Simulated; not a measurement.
Al2ZnSe4: the gap from level to level

A database entry relaxed whole under PBEsol at zero pressure (I-4, No. 82):

```
Al Zn Se
1.0
    -2.75761    2.75761    5.41555
     2.75761   -2.75761    5.41555
     2.75761    2.75761   -5.41555
Al Zn Se
2 1 4
Direct
  0.75000 0.25000 0.50000
  0.50000 0.50000 0.00000
  0.00000 0.00000 0.00000
  0.37488 0.39986 0.50764
  0.60014 0.10778 0.97502
  0.89222 0.86724 0.49236
  0.13276 0.62512 0.02498
```

Its volume is 23.53 Å³ an atom, -0.2 % against the entry's 23.58, which is old or was flagged in a check.

Single points on this cell with plane-wave PAW DFT (hybrids 420 eV; fermi-dirac occupations of width 0.020 eV; no moments): HSE06 on a 4×4×4 Γ-centred mesh; PBE0 on a 4×4×4 Γ-centred mesh. A PBEsol run on the same cell placed the band edges, to judge whether these meshes hold them.

Task: How do gap, pressure and charges move from level to level?

Result: The runs give:

| level | gap (eV), or kind | pressure (GPa) | Bader charge of Al (e) | Bader charge of Zn (e) | Bader charge of Se (e) |
| --- | --- | --- | --- | --- | --- |
| HSE06 | 3.34 | 0.9 | +2.20 | +0.84 | -1.31 |
| PBE0 | 3.99 | 0.8 | +2.20 | +0.84 | -1.31 |

PBE0 keeps its exact exchange at long range, where HSE06 screens it, and its gap is wider by 0.65 eV on their common mesh.

Caveats: the relaxation kept the start's symmetry; HSE06 is read on its mesh and at the zone's corners, PBE0 on its mesh alone; hybrid pressures are good to a few tenths of a GPa; no spin-orbit coupling, which narrows gaps of heavier elements; pressure is positive in compression.

Run times: 4 timed runs behind this (inputs of 7 atoms) took 52 s to 6 min of wall time each, on 2 threads of Intel Xeon Platinum 8488C (Sapphire Rapids). Launch command: `dft run input.yaml --threads 2 --pin off --max-ram 5632MiB --backend cpu --events-out ev --progress --plain --runs-dir out`. The hosts were shared, so the times are rough. The program was a development build.
